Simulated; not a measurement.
**How far is PAW off for SbAs?**

```
Sb As
1.0
     1.98555    1.14636    3.56351
    -1.98555    1.14636    3.56351
     0.00000   -2.29271    3.56351
Sb As
1 1
Direct
  0.50000 0.50000 0.50000
  0.00000 0.00000 0.00000
```

Atom numbers follow the list: Sb1, As2.

The conventional cell has a = 3.971 Å, b = 3.971 Å, c = 10.691 Å, α = 90.00°, β = 90.00°, γ = 120.00°. Around Sb (atom 1) lie 6 As at 2.90 Å. As (atom 2) has 6 Sb at 2.90 Å as nearest neighbours.

The cell is COD entry 9001315, as deposited and not checked against the literature; nothing was relaxed. The listed cell was then made from it by scaling, straining or moving an atom.

Spin–orbit coupling is left out, though it moves levels of the heavy atoms by tenths of an eV or more.

Levels of theory: DFT, LDA, PAW with the program's default frozen-core files, scalar-relativistic; DFT, LDA, all-electron LAPW, scalar-relativistic.

For PAW: a Γ-centred 11×11×11 k mesh, Fermi–Dirac smearing of 0.05 eV, cutoff 420 eV, no spin polarisation; the PAW files were made with PBE, and the program remakes their frozen cores for this functional. LAPW targets a basis error of 1 meV/atom. The runs share mesh, smearing and spin set-up. Plane-wave (PAW) pressures include the program's estimate of the Pulay term.

Stress and pressure are positive in compression.

The cell's volume is scaled by 0.96.

PAW results:

```csv
quantity,PAW
pressure (GPa),-2.88
stress xx (GPa),-1.53
stress zz (GPa),-5.60
```

Problem. What does full-potential LAPW give for the same quantities?

Solution. 
```
       quantity   LAPW
 pressure (GPa)  -2.86
stress xx (GPa)  -1.50
stress zz (GPa)  -5.57
```

Cost: of two timed runs behind this (inputs of 2 atoms), the shorter took 4.5 s of wall time and the longer 20 s, on one thread of Intel Xeon 6975P-C (Granite Rapids). Launch command: `dft run input.yaml --threads 1 --pin off --max-ram 2048MiB --backend cpu --events-out ev --progress --plain --runs-dir out`. The hosts were shared with other jobs. The program was a development build.
